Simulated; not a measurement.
Put GaIr in P-6m2 (No. 187): Ga on 1a; Ir on 1f.

Level of theory: DFT PBE, scalar-relativistic, plane waves, PAW. Cutoff 420 eV, Γ-centred mesh, Gaussian smearing, no spin polarisation.

Energies over the elements count from the elements' standard structures at the same level, with no fitted energy shifts.

**Question.** Give the relaxed lattice parameters and positions.

**Answer.**

Space group P-6m2 (No. 187). a = 3.592 Å, b = 3.592 Å, c = 2.943 Å, α = 90.00°, β = 90.00°, γ = 120.00°
```
atom  site  symmetry       x       y       z
  Ga    1a      -6m2  0.0000  0.0000  0.0000
  Ir    1f      -6m2  0.6667  0.3333  0.5000
```

It has the tungsten carbide type. Around Ga lie 6 Ir at 2.54 Å and 2 Ga at 2.94 Å; around Ir lie 6 Ga at 2.54 Å and 2 Ir at 2.94 Å. Another local minimum with the same sites may exist.

**Question.** And its energy and gap?

**Answer.** The energy over the elements is −0.18 eV/atom. The gap on the 18×18×18 mesh of the 2-atom cell is 0 eV (a metal).

The last run used Gaussian smearing of 0.10 eV. These runs have no spin–orbit coupling, which can matter for Ir. A structure relaxed within its symmetry needn't be a true minimum. Another cell of GaIr relaxed alike, in Pm-3m (a cell as deposited in COD), lies 186 meV/atom lower, so this cell isn't the stable form at this level.

Wall time of the runs with 2 atoms in the input, where recorded: PBE single point (2 runs), 2.9 to 7.8 s each; PBE cell relaxation (3 runs), 16 s to 1.9 min each. They ran on one thread of Arm Neoverse V1. The times give a sense of scale, and aren't a controlled comparison. The hosts were shared, so the times are rough. The program was a development build.
